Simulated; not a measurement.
LaPtGe

**What was measured.** From “Pressure-induced enhancement of superconductivity in a non-centrosymmetric compound LaPtGe”, 2024, arxiv:2403.14568, for a powder of LaPtGe at 300 K: lattice constant a 4.265 Å; lattice constant c 15.02 Å.

Method: PBE, scalar-relativistic; no spin polarisation; PAW, 420 eV, 10×10×10 k-mesh, Gaussian smearing of 0.05 eV. The datasets are the program's generated set soft_2.

```yaml
crystal:
  lattice:
    - [-2.15097, 2.15097, 7.57661]
    - [2.15097, -2.15097, 7.57661]
    - [2.15097, 2.15097, -7.57661]
  atoms:
    - { symbol: Ge, position: [0.66936, 0.16936, 0.50000] }
    - { symbol: Ge, position: [0.91936, 0.91936, 0.00000] }
    - { symbol: La, position: [0.24942, 0.74942, 0.50000] }
    - { symbol: La, position: [0.49942, 0.49942, 0.00000] }
    - { symbol: Pt, position: [0.83521, 0.33521, 0.50000] }
    - { symbol: Pt, position: [0.08521, 0.08521, 0.00000] }
```

The chain of runs began from a structure of the Materials Project database, expanded in volume; all values here are this work's own. Such entries can be computed or ordered models and not known phases.

The cell above was scaled in volume, and shape and atoms were relaxed at each volume within its symmetry. Energies are counted from the cell above.

Cell and atoms are those of this level's equilibrium.

| V (Å³/atom) | ΔE (meV/atom) | P from the stress (GPa) |
| --- | --- | --- |
| 22.084 | 23.62 | 6.23 |
| 22.435 | 12.10 | 4.33 |
| 22.902 | 2.88 | 2.03 |
| 23.370 | 0.00 | -0.04 |
| 23.837 | 2.82 | -1.88 |
| 24.304 | 10.78 | -3.56 |
| 25.006 | 31.15 | -5.71 |
| 25.707 | 60.26 | -7.54 |

Task: Do the energies and the pressures agree? Compare −ΔE/ΔV between neighbouring points (1 meV/Å³ = 0.1602 GPa) with the mean of their pressures.

Result: 
```tsv
interval (Å³/atom)	−ΔE/ΔV (GPa)	mean P (GPa)
22.08 to 22.43	5.3	5.3
22.43 to 22.90	3.2	3.2
22.90 to 23.37	1.0	1.0
23.37 to 23.84	-1.0	-1.0
23.84 to 24.30	-2.7	-2.7
24.30 to 25.01	-4.7	-4.6
25.01 to 25.71	-6.7	-6.6
```
They differ by 0.03 GPa at most.

Task: What do the two routes give for V0, B0 and B0′?

Result: A third-order Birch–Murnaghan fit of the energies: V0 = 23.36 Å³/atom, B0 = 98 GPa, B0′ = 4.5. A polynomial of P in ln V, with B = −dP/d ln V at P = 0: V0 = 23.36 Å³/atom, B0 = 98 GPa, B0′ = 4.5.

B0·V0 = 97.7 GPa × 23.36 Å³ = 14.25 eV/atom sets the scale: near the minimum ΔE ≈ ½ B0 V0 x², with x = V/V0 − 1, and a pressure of 1.0 GPa squeezes the volume by about 1 %. At the ends of the curve: x = −5.5 % predicts 21.3 meV/atom and the run gives 23.6; x = +10.0 % predicts 71.7 meV/atom and the run gives 60.3. The lopsidedness is anharmonic: atoms resist being pushed together more than being pulled apart.

**Against experiment.** Measured lattice constant a of LaPtGe: 4.265 Å (300 K; powder; “Pressure-induced enhancement of superconductivity in a non-centrosymmetric compound LaPtGe”, 2024, arxiv:2403.14568). This calculation gives 4.302 Å (+0.9 %). A measured lattice constant c of LaPtGe is 15.02 Å (300 K; powder; “Pressure-induced enhancement of superconductivity in a non-centrosymmetric compound LaPtGe”, 2024, arxiv:2403.14568); the calculated 15.153 Å misses it by +0.9 %. The calculation is for a static lattice, without zero-point motion or thermal expansion.

These numbers lack spin–orbit coupling. The run is a metal.

Wall-clock times with 6 atoms in the input, where recorded: PBE fixed-volume relaxation (7 runs), 37 to 47 s each; PBE single point, 68 s. They ran on 4 threads of Intel Xeon 6975P-C (Granite Rapids). Launch command: `dft run input.yaml --threads 4 --pin off --max-ram 7168MiB --backend cpu --events-out ev --progress --plain --runs-dir out`. The times give a sense of scale, and aren't a controlled comparison. The hosts were shared, and the program was a development build.
